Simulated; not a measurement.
Two states of MnSnF₆

```yaml
crystal:
  lattice:
    - [2.74591, 1.58535, 4.78327]
    - [-2.74591, 1.58535, 4.78327]
    - [0.00000, -3.17070, 4.78327]
  atoms:
    - { symbol: Sn, position: [0.00000, 0.00000, 0.00000] }
    - { symbol: Mn, position: [0.50000, 0.50000, 0.50000] }
    - { symbol: F, position: [0.42100, 0.80900, 0.01900] }
    - { symbol: F, position: [0.01900, 0.42100, 0.80900] }
    - { symbol: F, position: [0.80900, 0.01900, 0.42100] }
    - { symbol: F, position: [0.57900, 0.19100, 0.98100] }
    - { symbol: F, position: [0.98100, 0.57900, 0.19100] }
    - { symbol: F, position: [0.19100, 0.98100, 0.57900] }
```

Method: r2SCAN, with U_eff = 4.37 eV on Mn d (all-electron-ortho-atomic projectors); PAW, plane waves to 500 eV, 4×4×4 Γ-centred mesh, fermi-dirac occupations (width 0.1 eV), atoms fixed.

State A: no moments (no spin polarisation). State B: Mn2 up (collinear spin).

Problem. Compare the two self-consistent states.

Solution. State B is lower by 842.7 meV an atom at zero smearing; in free energy at this smearing B lies -834.0 meV an atom from A.

```
state  free energy (meV/atom)  largest moment in a small sphere (μB)  net moment (μB/cell)  gap on mesh (eV)  pressure (GPa)  largest force (eV/Å)
    A                   834.0                                   0.00                  0.00             metal           -17.1                  1.75
    B                     0.0                                   4.62                  5.00              3.73           -15.0                  1.71
```

Origin: a database entry at a rescaled volume. Caveats: no spin-orbit coupling, which can shift this gap by tenths of an eV; atoms or cell far from equilibrium; odd electron count without spin polarisation, so a magnetic state may lie lower; the Fermi level lies in a narrow band between gaps, which spin or distortion may split; the k mesh is coarse if the cell is a metal.

Timing: of two timed runs behind this (inputs of 8 atoms), the shorter took 91 s of wall time and the longer 2.1 min, on one thread (processor not recorded). The program was a development build.
